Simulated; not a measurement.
Input file:

```yaml
crystal:
  lattice:
    - [3.0640329009, 0.0, 0.0]
    - [-1.5320164504, 2.6535303302, 0.0]
    - [0.0, 0.0, 4.8713690028]
  atoms:
    - { symbol: Ta, position: [0.3333333333, 0.6666666667, 0.2528761935] }
    - { symbol: Ta, position: [0.6666666667, 0.3333333333, 0.7471238065] }
    - { symbol: C, position: [0.0, 0.0, 0.0] }
basis:
  ecutwfc: 420
kpoints:
  mp_grid: { grid: [18, 18, 8] }
hamiltonian:
  xc: pbesol
scf:
  occupations: { method: gaussian, width: 0.1 }
output:
  forces: true
  stress: true
  eigenvalues: true
relax:
  adjacent_minimum: "off"
  f_tol: 0.01
  max_steps: 30
  cell: { stress_tol: 0.1, fix: [volume] }
```

Launched with
```bash
dft run input.yaml --threads 1 --pin off --max-ram 2560MiB --backend cpu --events-out ev --progress --plain --runs-dir out
```

The calculation used DFT PBEsol, scalar-relativistic, plane waves, PAW.

Abridged output:

```
Pseudopotentials: kind: paw
Pseudopotential: Ta, paw, valence charge 13, recommended cutoff 420 eV (normal)
Pseudopotential: C, paw, valence charge 4, recommended cutoff 420 eV (normal)
Functional definition: PBEsol
Crystal: 3 atoms, lattice volume = 39.607 Å³
Basis set: ecut = 420 eV, 761 PW (Γ), exchange–correlation on 48×48×72 points (8 copies of the dense FFT grid, shifted against one another)
Bands: 19, of which v1, the nominal top of the filled ones, is band 15 counted from 1 (14 counted from 0)
Symmetry: 12 space group operations
Space group: P-3m1 (ITA 164), of the structure as read, at distance tolerance 3.4e-5 Å
k-points: 266 of 2592
Initial density: superposition of atomic densities (neutral atoms: chi_scale 0, normalization atom), corrected by the library's trained network
Initial wavefunctions: pseudopotential atomic-orbital guess
Functional: x = pbesol(κ = 0.804, μ = 0.12345679), c = pbesol(β = 0.046)
SCF iter   1: F=—  HF=-19861.644104 eV  |F-HF|=—  |Δ(HF+E_count)|=         —  Δρ=5.95e-3  dr2=9.50e-3  ethr=1.77e-3  ⟨swp⟩=5.1  Hψ=23155  notcnv=0
SCF iter   2: F=—  HF=-19861.642033 eV  |F-HF|=—  |Δ(HF+E_count)|=   2.07e-3  Δρ=3.60e-3  dr2=3.62e-3  ethr=3.17e-5  ⟨swp⟩=1.0  Hψ=7230  notcnv=0
SCF iter   3: F=—  HF=-19861.641078 eV  |F-HF|=—  |Δ(HF+E_count)|=   9.55e-4  Δρ=4.46e-4  dr2=7.79e-5  ethr=1.21e-5  ⟨swp⟩=2.0  Hψ=5813  notcnv=0
SCF iter   4: F=—  HF=-19861.641050 eV  |F-HF|=—  |Δ(HF+E_count)|=   2.76e-5  Δρ=1.50e-4  dr2=7.59e-6  ethr=2.60e-7  ⟨swp⟩=2.5  Hψ=7683  notcnv=0
SCF iter   5: F=—  HF=-19861.641048 eV  |F-HF|=—  |Δ(HF+E_count)|=   2.07e-6  Δρ=2.21e-5  dr2=1.94e-7  ethr=2.53e-8  ⟨swp⟩=2.2  Hψ=6675  notcnv=0
SCF iter   6: F=-19861.641048 eV  HF=-19861.641048 eV  |F-HF|=7.95e-9  |Δ(HF+E_count)|=   4.65e-8  Δρ=5.26e-6  dr2=1.46e-8  ethr=3.33e-10  ⟨swp⟩=5.2  Hψ=20326  notcnv=0
SCF 1 converged in 6 iterations: F = -19861.641048 eV  dr2 = 1.46e-8
relax step   1: F+E_penalty+E_count = -19861.64104816 eV  Δ(F+E_penalty+E_count) = +0.000e0 eV  max|allowed force component| = 2.823e-1 eV/Å  Δτ_max = 0.0000 Å  P = +9.427 GPa  Ω = 39.607 Å³  fix = [volume]  reactions: volume +9.427 GPa (6 SCF iters, dr2 threshold 1.00e-7 eV, accepted)
Initial density: handed on by an earlier stage of this run
Initial wavefunctions: those handed on with the density
SCF iter   1: F=—  HF=-19861.643096 eV  |F-HF|=—  |Δ(HF+E_count)|=         —  Δρ=3.67e-3  dr2=1.36e-2  ethr=4.99e-5  ⟨swp⟩=1.0  Hψ=27072  notcnv=0
SCF iter   2: F=—  HF=-19861.640994 eV  |F-HF|=—  |Δ(HF+E_count)|=   2.10e-3  Δρ=1.62e-3  dr2=3.57e-3  ethr=4.54e-5  ⟨swp⟩=1.9  Hψ=5491  notcnv=0
SCF iter   3: F=—  HF=-19861.640204 eV  |F-HF|=—  |Δ(HF+E_count)|=   7.89e-4  Δρ=5.16e-4  dr2=3.98e-4  ethr=1.19e-5  ⟨swp⟩=2.0  Hψ=6282  notcnv=0
SCF iter   4: F=—  HF=-19861.640093 eV  |F-HF|=—  |Δ(HF+E_count)|=   1.11e-4  Δρ=9.64e-5  dr2=2.92e-6  ethr=1.33e-6  ⟨swp⟩=2.0  Hψ=6650  notcnv=0
SCF iter   5: F=—  HF=-19861.640088 eV  |F-HF|=—  |Δ(HF+E_count)|=   5.05e-6  Δρ=1.62e-5  dr2=1.19e-7  ethr=1.00e-9  ⟨swp⟩=7.0  Hψ=25480  notcnv=0
SCF iter   6: F=-19861.640088 eV  HF=-19861.640088 eV  |F-HF|=2.47e-9  |Δ(HF+E_count)|=   3.66e-8  Δρ=3.40e-6  dr2=4.43e-9  ethr=3.98e-10  ⟨swp⟩=2.2  Hψ=17013  notcnv=0
SCF 2 converged in 6 iterations: F = -19861.640088 eV  dr2 = 4.43e-9
relax step   2: F+E_penalty+E_count = -19861.64008809 eV  Δ(F+E_penalty+E_count) = +9.601e-4 eV  max|allowed force component| = 3.275e-1 eV/Å  Δτ_max = 0.0181 Å  P = +8.176 GPa  Ω = 39.607 Å³  fix = [volume]  (6 SCF iters, dr2 threshold 3.00e-7 eV, rejected (line search))
Basis set: ecut = 420 eV, 773 PW (Γ), exchange–correlation on 48×48×72 points (8 copies of the dense FFT grid, shifted against one another)
SCF iter   1: F=—  HF=-19861.643937 eV  |F-HF|=—  |Δ(HF+E_count)|=         —  Δρ=1.97e-3  dr2=3.60e-3  ethr=1.30e-5  ⟨swp⟩=2.7  Hψ=31148  notcnv=0
SCF iter   2: F=—  HF=-19861.643390 eV  |F-HF|=—  |Δ(HF+E_count)|=   5.46e-4  Δρ=8.35e-4  dr2=8.32e-4  ethr=1.20e-5  ⟨swp⟩=2.0  Hψ=5780  notcnv=0
SCF iter   3: F=—  HF=-19861.643202 eV  |F-HF|=—  |Δ(HF+E_count)|=   1.88e-4  Δρ=2.86e-4  dr2=1.24e-4  ethr=2.77e-6  ⟨swp⟩=2.0  Hψ=6016  notcnv=0
SCF iter   4: F=—  HF=-19861.643165 eV  |F-HF|=—  |Δ(HF+E_count)|=   3.68e-5  Δρ=7.77e-5  dr2=2.03e-6  ethr=4.13e-7  ⟨swp⟩=2.0  Hψ=6527  notcnv=0
SCF iter   5: F=—  HF=-19861.643158 eV  |F-HF|=—  |Δ(HF+E_count)|=   6.81e-6  Δρ=1.79e-5  dr2=1.50e-7  ethr=6.77e-9  ⟨swp⟩=2.0  Hψ=6947  notcnv=0
SCF iter   6: F=—  HF=-19861.643158 eV  |F-HF|=—  |Δ(HF+E_count)|=   3.77e-8  Δρ=2.29e-6  dr2=3.33e-9  ethr=4.99e-10  ⟨swp⟩=2.0  Hψ=6818  notcnv=0
SCF iter   7: F=-19861.643158 eV  HF=-19861.643158 eV  |F-HF|=7.64e-11  |Δ(HF+E_count)|=   1.24e-9  Δρ=4.40e-7  dr2=1.04e-10  ethr=1.00e-12  ⟨swp⟩=3.9  Hψ=21490  notcnv=0
SCF 3 converged in 7 iterations: F = -19861.643158 eV  dr2 = 1.04e-10
relax step   3: F+E_penalty+E_count = -19861.64315832 eV  Δ(F+E_penalty+E_count) = -2.110e-3 eV  max|allowed force component| = 9.391e-3 eV/Å  Δτ_max = 0.0084 Å  P = +8.779 GPa  Ω = 39.607 Å³  energy of the carried Pulay correction = -2.413e-17 eV  fix = [volume]  reactions: volume +8.779 GPa (7 SCF iters, accepted)
SCF iter   1: F=—  HF=-19861.643176 eV  |F-HF|=—  |Δ(HF+E_count)|=         —  Δρ=3.81e-4  dr2=4.46e-5  ethr=8.35e-8  ⟨swp⟩=3.1  Hψ=33794  notcnv=0
SCF iter   2: F=—  HF=-19861.643160 eV  |F-HF|=—  |Δ(HF+E_count)|=   1.62e-5  Δρ=2.15e-4  dr2=1.56e-5  ethr=8.35e-8  ⟨swp⟩=2.2  Hψ=6826  notcnv=0
SCF iter   3: F=—  HF=-19861.643154 eV  |F-HF|=—  |Δ(HF+E_count)|=   5.87e-6  Δρ=2.49e-5  dr2=3.15e-7  ethr=5.20e-8  ⟨swp⟩=2.0  Hψ=6916  notcnv=0
SCF iter   4: F=-19861.643154 eV  HF=-19861.643154 eV  |F-HF|=2.01e-8  |Δ(HF+E_count)|=   1.03e-7  Δρ=8.12e-6  dr2=3.25e-8  ethr=1.00e-9  ⟨swp⟩=4.7  Hψ=18451  notcnv=0
SCF 4 converged in 4 iterations: F = -19861.643154 eV  dr2 = 3.25e-8
relax step   4: F+E_penalty+E_count = -19861.64315403 eV  Δ(F+E_penalty+E_count) = +4.293e-6 eV  max|allowed force component| = 2.899e-2 eV/Å  Δτ_max = 0.0008 Å  P = +8.766 GPa  Ω = 39.607 Å³  energy of the carried Pulay correction = -8.044e-18 eV  fix = [volume]  (4 SCF iters, dr2 threshold 3.00e-7 eV, rejected (line search))
SCF iter   1: F=—  HF=-19861.643398 eV  |F-HF|=—  |Δ(HF+E_count)|=         —  Δρ=2.52e-4  dr2=2.81e-5  ethr=8.74e-8  ⟨swp⟩=3.0  Hψ=32629  notcnv=0
SCF iter   2: F=—  HF=-19861.643386 eV  |F-HF|=—  |Δ(HF+E_count)|=   1.19e-5  Δρ=1.26e-4  dr2=6.59e-6  ethr=8.74e-8  ⟨swp⟩=2.0  Hψ=5942  notcnv=0
SCF iter   3: F=—  HF=-19861.643384 eV  |F-HF|=—  |Δ(HF+E_count)|=   1.50e-6  Δρ=2.70e-5  dr2=4.67e-7  ethr=2.20e-8  ⟨swp⟩=2.2  Hψ=6519  notcnv=0
SCF iter   4: F=—  HF=-19861.643384 eV  |F-HF|=—  |Δ(HF+E_count)|=   1.38e-8  Δρ=5.61e-6  dr2=1.13e-8  ethr=1.56e-9  ⟨swp⟩=2.0  Hψ=6481  notcnv=0
SCF iter   5: F=—  HF=-19861.643384 eV  |F-HF|=—  |Δ(HF+E_count)|=   2.80e-9  Δρ=6.33e-7  dr2=3.22e-10  ethr=3.77e-11  ⟨swp⟩=2.0  Hψ=6996  notcnv=0
SCF iter   6: F=-19861.643384 eV  HF=-19861.643384 eV  |F-HF|=3.64e-12  |Δ(HF+E_count)|=  6.18e-11  Δρ=1.38e-7  dr2=8.89e-12  ethr=1.00e-12  ⟨swp⟩=5.0  Hψ=17399  notcnv=0
SCF 5 converged in 6 iterations: F = -19861.643384 eV  dr2 = 8.89e-12
relax step   5: F+E_penalty+E_count = -19861.64338411 eV  Δ(F+E_penalty+E_count) = -2.258e-4 eV  max|allowed force component| = 1.192e-4 eV/Å  Δτ_max = 0.0001 Å  P = +8.811 GPa  Ω = 39.607 Å³  energy of the carried Pulay correction = +1.609e-17 eV  fix = [volume]  reactions: volume +8.811 GPa (6 SCF iters, accepted)
Initial wavefunctions: pseudopotential atomic-orbital guess (no wavefunctions were taken with the density)
SCF iter   1: F=—  HF=-19861.643388 eV  |F-HF|=—  |Δ(HF+E_count)|=         —  Δρ=1.01e-6  dr2=1.12e-10  ethr=6.22e-8  ⟨swp⟩=3.5  Hψ=36861  notcnv=0
SCF iter   2: F=—  HF=-19861.643382 eV  |F-HF|=—  |Δ(HF+E_count)|=   5.55e-6  Δρ=5.16e-7  dr2=3.46e-11  ethr=1.00e-12  ⟨swp⟩=8.2  Hψ=27197  notcnv=0
SCF iter   3: F=-19861.643382 eV  HF=-19861.643382 eV  |F-HF|=1.09e-11  |Δ(HF+E_count)|=  3.64e-12  Δρ=3.25e-7  dr2=1.28e-11  ethr=1.00e-12  ⟨swp⟩=2.9  Hψ=15477  notcnv=0
SCF 6 converged in 3 iterations: F = -19861.643382 eV  dr2 = 1.28e-11
SCF converged after 3 iterations
Free energy (F): -19861.643382 eV
Harris-Foulkes:  -19861.643382 eV  (|F-HF|=1.09e-11)
Internal energy: -19861.639798 eV  (E = F + TS)
E sigma→0 (E₀):  -19861.641590 eV
Entropy (-TS):   -0.003584 eV (-1.195 meV/atom)
Fermi energy:    19.221277 eV
--- Per-component energies (eV) ---
  E_band       = -167.863573
  E_kinetic    = 825.954829
  E_local      = -1134.895240  (includes V_loc(G=0)·N_el)
  E_nonlocal   = 61.316486
  E_hartree    = 394.244891
  E_xc         = -484.571151
  E_vxc        = -470.666387  (∫ρ·V_xc dr)
  E_paw        = -16640.935393  (= ΣΔE_a)
  E_vpaw       = -238.063388  (= ΣTr[D̂ρ^β])
  E_aug_tail   = 0.000307  (compensation charges beyond the density's cutoff)
  E_ewald      = -2883.202920
  E_core_change = 0.448393  (= ΣΔE_core)
  E_smearing   = -0.003584  (= −TS)
--- Forces (eV/Å), atoms counted from 1 ---
  atom   1  Ta     0.00000000     0.00000000    -0.00012119
  atom   2  Ta     0.00000000     0.00000000     0.00012119
  atom   3  C      0.00000000     0.00000000     0.00000000
--- Stress (GPa, compression-positive) ---
        8.818408       0.000000       0.000000
        0.000000       8.818408       0.000000
        0.000000       0.000000       8.795262
  P = ⅓ Tr σ = 8.8107 GPa (88.107 kbar)
--- Band table (eV; the first three rows and the last of 266) ---
  k-point 0: bands = ["-48.4056", "-48.3220", "-15.5098", "-14.7060", "-14.7060", "-14.5770", "-14.5770", "-14.4895", "6.1040", "12.2030", "15.5730", "15.5730", "16.2671", "19.1993", "19.7468", "19.7468", "20.4028", "20.4028", "21.6332"]
  k-point 1: bands = ["-48.4024", "-48.3252", "-15.4737", "-14.7013", "-14.7013", "-14.5818", "-14.5818", "-14.5313", "6.1778", "12.0928", "15.5281", "15.5281", "16.3451", "19.0086", "19.5917", "19.5917", "20.5578", "20.5578", "21.9136"]
  k-point 2: bands = ["-48.3935", "-48.3342", "-15.3699", "-14.6879", "-14.6879", "-14.6489", "-14.5954", "-14.5954", "6.3664", "11.8159", "15.4280", "15.4280", "16.5782", "18.5778", "19.2646", "19.2646", "21.0923", "21.0923", "22.4451"]
  k-point 265: bands = ["-48.3138", "-48.3138", "-15.3012", "-15.3012", "-15.1522", "-15.1267", "-14.6657", "-14.6657", "8.1638", "13.3391", "13.3391", "14.9983", "17.5181", "18.0788", "18.0788", "20.6088", "21.7824", "21.7824", "24.5550"]
--- Relaxed structure (5 steps of the walk, 3 accepted, 1 SCFs on fresh bases) ---
  F+E_penalty+E_count = -19861.64338210 eV   max|allowed force component| = 1.212e-4 eV/Å   (the final SCF, on the basis selected at the relaxed cell)
  cell:  # Å, volume = 39.6067 Å³
    - [3.06362938, 0.0, 0.0]
    - [-1.53181469, 2.65318087, 0.0]
    - [0.0, 0.0, 4.87265231]
  atoms:
    - { symbol: Ta, position: [0.33333333, 0.66666666, 0.25457490] }
    - { symbol: Ta, position: [0.66666666, 0.33333333, 0.74542509] }
    - { symbol: C, position: [0.0, 0.0, 0.0] }
```

The relaxation met its thresholds.

The run took 54 s on 1 thread of Intel(R) Xeon(R) Platinum 8488C (Sapphire Rapids), with other jobs on the host, peak memory 0.52 GiB.

Spin–orbit coupling is left out, which can shift energies with elements as heavy as these.